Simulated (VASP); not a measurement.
Write the native input for VASP 6.6.1 that does the following.

| Quantity | Value |
| --- | --- |
| Task | band structure |
| Functional | PBEsol |
| Potentials or basis | VASP PAW PBE potentials, release 64 (Ti_sv, O) |
| Cutoff | 520 eV |
| k mesh | 10 × 10 × 8 |
| Occupations | fermi-dirac, width 0.05 eV |
| Spin | no spin polarisation |
| Further INCAR settings | ALGO = Fast; EDIFF = 1e-06; NBANDS = 16 |

The structure of TiO lies in POSCAR:

```
TiO
1.0
    3.0310000000      0.0000000000      0.0000000000
   -1.5155000000      2.6249229989      0.0000000000
    0.0000000000      0.0000000000      3.2377000000
Ti O
1 1
Direct
    0.6666666667      0.3333333333      0.0000000000
    0.0000000000      0.0000000000      0.5000000000
```

The input as run:

INCAR

```
SYSTEM = TiO
PREC = Accurate ; ENCUT = 520
EDIFF = 1E-6 ; ISMEAR = -1
SIGMA = 0.05 ; LREAL = .FALSE.
LASPH = .TRUE. ; NELM = 100
ALGO = Fast ; ISIF = 2
LWAVE = .FALSE. ; LCHARG = .FALSE.
LMAXMIX = 4 ; GGA = PS
NBANDS = 16
```

KPOINTS

```
Automatic mesh
0
G
  10 10 8
  0 0 0
```

KPOINTS_OPT

```
path GMKGALHA,LM,KH
20
line-mode
reciprocal
 0.0000000000  0.0000000000  0.0000000000  G
 0.5000000000  0.0000000000  0.0000000000  M

 0.5000000000  0.0000000000  0.0000000000  M
 0.3333333333  0.3333333333  0.0000000000  K

 0.3333333333  0.3333333333  0.0000000000  K
 0.0000000000  0.0000000000  0.0000000000  G

 0.0000000000  0.0000000000  0.0000000000  G
 0.0000000000  0.0000000000  0.5000000000  A

 0.0000000000  0.0000000000  0.5000000000  A
 0.5000000000  0.0000000000  0.5000000000  L

 0.5000000000  0.0000000000  0.5000000000  L
 0.3333333333  0.3333333333  0.5000000000  H

 0.3333333333  0.3333333333  0.5000000000  H
 0.0000000000  0.0000000000  0.5000000000  A

 0.5000000000  0.0000000000  0.5000000000  L
 0.5000000000  0.0000000000  0.0000000000  M

 0.3333333333  0.3333333333  0.0000000000  K
 0.3333333333  0.3333333333  0.5000000000  H
```

Potentials or basis: VASP PAW PBE potentials, release 64 (Ti_sv, O).

Command:

```bash
$ cat potpaw_PBE.64/Ti_sv/POTCAR potpaw_PBE.64/O/POTCAR > POTCAR
$ mpirun -np 1 vasp_std > vasp.out
```

Results of the run:

```
Pressure                : -40.5 GPa
Band gap along the path : none (metal or under the smearing width)
```

Caveat: the pressure on the cell as given is tens of GPa; the PAW data sets were made with another functional, which shifts forces and pressure a little; semilocal functionals often make such compounds metallic where correlation or magnetic order opens a gap, which also shifts bond lengths.

Run time: 24 s on 1 thread of Intel(R) Xeon(R) 6975P-C (Granite Rapids), with other jobs on the host, peak memory 0.17 GiB.
